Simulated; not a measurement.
## What moves the pressure of Pd?

```yaml
crystal:
  lattice:
    - [0.00000, 1.94490, 1.94490]
    - [1.94490, 0.00000, 1.94490]
    - [1.94490, 1.94490, 0.00000]
  atoms:
    - { symbol: Pd, position: [0.00000, 0.00000, 0.00000] }
```

The geometry is COD entry 9008478, unchecked; take it as a test cell.

Spin polarisation is left out, and whether a magnetic state lies lower isn't shown here.

All numbers below come from DFT, PBE, all-electron LAPW, scalar-relativistic.

Sampling and basis: a Γ-centred 18×18×18 k mesh, Fermi–Dirac smearing of 0.05 eV, basis error target 0.25 meV/atom, no spin polarisation.

In this reference run the pressure is 7.5 GPa (positive in compression). Each change below is made alone, on the same k mesh, with fractional coordinates held unless an atom is moved; x, y and z are the Cartesian axes.

**Question.** Order the changes by the shift of the pressure, most negative first.
A. no relativity
B. volume scaled by 0.98
C. volume scaled by 1.02
D. x and y strained by +4 %, z held
E. functional pbesol
F. functional r2scan

**Answer.** D (-13.3 GPa), E (-9.8 GPa), F (-4.8 GPa), C (-3.9 GPa), B (+4.5 GPa), A (+9.5 GPa).

Run times: 7 timed runs behind this took 11 to 49 s of wall time each (median 20 s), on one thread (processor not recorded). The program was a development build.
